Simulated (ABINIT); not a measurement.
Set up this calculation in ABINIT 10.8.3 (patched build), as the native input.

```
Task                                            : equation of state
Functional                                      : BLYP
Potentials or basis                             : JTH PAW PBE v2.0
Cutoff                                          : 408 eV
k mesh                                          : 8 × 8 × 8
Occupations                                     : fermi-dirac, width 0.05 eV
Spin                                            : no spin polarisation
Fine-grid cutoff                                : 816.342 eV
Exchange and correlation inside the PAW spheres : full angular mesh (pawxcdev 0, this build's default; the released program takes 1)
```

ScAs:

```
CELL_PARAMETERS angstrom
0.00000 2.73200 2.73200
2.73200 0.00000 2.73200
2.73200 2.73200 0.00000
ATOMIC_POSITIONS crystal
As 0.50000 0.50000 0.50000
Sc 0.00000 0.00000 0.00000
```

These files were run (other wordings do the same):

run.abi

```
# Datasets: one volume each
ndtset 7
getwfk -1
scalecart1 3*0.9795861087
scalecart2 3*0.9864848297
scalecart3 3*0.9932883884
scalecart4 3*1.0000000000
scalecart5 3*1.0066227096
scalecart6 3*1.0131594038
scalecart7 3*1.0196128224

# Pseudopotentials
pp_dirpath "./"
pseudos "As.GGA_PBE-JTH.xml, Sc.GGA_PBE-JTH.xml"

# Structure
acell 3*1.0
rprim
     0.0000000000     5.1627317725     5.1627317725
     5.1627317725     0.0000000000     5.1627317725
     5.1627317725     5.1627317725     0.0000000000
ntypat 2
znucl 33 21
natom 2
typat 1 2
xred
     0.5000000000     0.5000000000     0.5000000000
     0.0000000000     0.0000000000     0.0000000000

# Plane-wave basis
ecut 15.0
pawecutdg 30.0

# k points
kptopt 1
ngkpt 8 8 8
nshiftk 1
shiftk 0.0 0.0 0.0

# Exchange and correlation
ixc -106131

# Bands and occupations
nband 17
occopt 3
tsmear 0.05 eV

# SCF cycle
nstep 100
tolvrs 1.0e-9

# Output
iomode 3
prtwf 1
prtden 0
prteig 0
prtebands 0
enunit 1
```

Potentials or basis: JTH PAW PBE v2.0.

Launch:

```console
$ abinit run.abi > log 2>&1
```

Results of the run:

```
Equilibrium volume : 21.56 Å³/atom (rough: see the caveat)
Bulk modulus       : 78 GPa (rough)
```

Caveat: pressures at fixed basis lie under the slope of the energies; the minimum lies near or beyond the end of the volumes run; the PAW data sets were made with another functional, which shifts forces and pressure a little.

Wall time 110 s on 1 thread of Arm Neoverse V1, with other jobs on the host, peak memory 0.14 GiB.
